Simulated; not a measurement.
**LaCu$_{2}$: frozen-core PAW against all-electron methods**

```
La Cu
1.0
     4.34600    0.00000    0.00000
    -2.17300    3.76375    0.00000
     0.00000    0.00000    3.80700
La Cu
1 2
Direct
  0.00000 0.00000 0.00000
  0.33333 0.66667 0.50000
  0.66667 0.33333 0.50000
```

Atoms are numbered in the order listed.

Conventional cell: a = 4.346 Å, b = 4.346 Å, c = 3.807 Å, α = 90.00°, β = 90.00°, γ = 120.00°. Around La (atom 1) lie 12 Cu at 3.15 Å. Cu (atom 2) has 3 Cu at 2.51 Å as nearest neighbours.

The geometry is COD entry 2310318, unchecked; take it as a test cell.

No spin–orbit coupling, which matters for the heavy atoms here.

Methods: DFT, LDA, PAW with the program's default frozen-core files, scalar-relativistic; DFT, LDA, all-electron LAPW, scalar-relativistic.

For PAW: a Γ-centred 11×11×11 k mesh, Fermi–Dirac smearing of 0.05 eV, cutoff 420 eV, no spin polarisation; the PAW files were made with PBE, and the program remakes their frozen cores for this functional. LAPW targets a basis error of 1 meV/atom. The runs share mesh, smearing and spin set-up. Plane-wave (PAW) pressures include the program's estimate of the Pulay term.

Stress and pressure are positive in compression.

Levels count from the Fermi level.

PAW results:

| quantity | PAW |
| --- | --- |
| pressure (GPa) | -6.12 |
| stress xx (GPa) | -6.91 |
| stress zz (GPa) | -4.54 |
| highest filled level at L (eV) | -0.531 |
| lowest empty level at L (eV) | 1.088 |
| highest filled level at H (eV) | -2.003 |
| lowest empty level at H (eV) | 0.218 |
| highest filled level at A (eV) | -2.448 |
| lowest empty level at A (eV) | 1.448 |

Q: What does LAPW (all electrons) give for the same quantities?

A: 
| quantity | LAPW |
| --- | --- |
| pressure (GPa) | -6.11 |
| stress xx (GPa) | -6.91 |
| stress zz (GPa) | -4.53 |
| highest filled level at L (eV) | -0.532 |
| lowest empty level at L (eV) | 1.093 |
| highest filled level at H (eV) | -2.004 |
| lowest empty level at H (eV) | 0.218 |
| highest filled level at A (eV) | -2.449 |
| lowest empty level at A (eV) | 1.464 |

Time and hardware: of two timed runs behind this (inputs of 3 atoms), the shorter needed 19 s of wall time and the longer 65 s, on one thread of Intel Xeon 6975P-C (Granite Rapids). Launch command: `dft run input.yaml --threads 1 --pin off --max-ram 4096MiB --backend cpu --events-out ev --progress --plain --runs-dir out`. The hosts were shared with other jobs. The program was a development build.
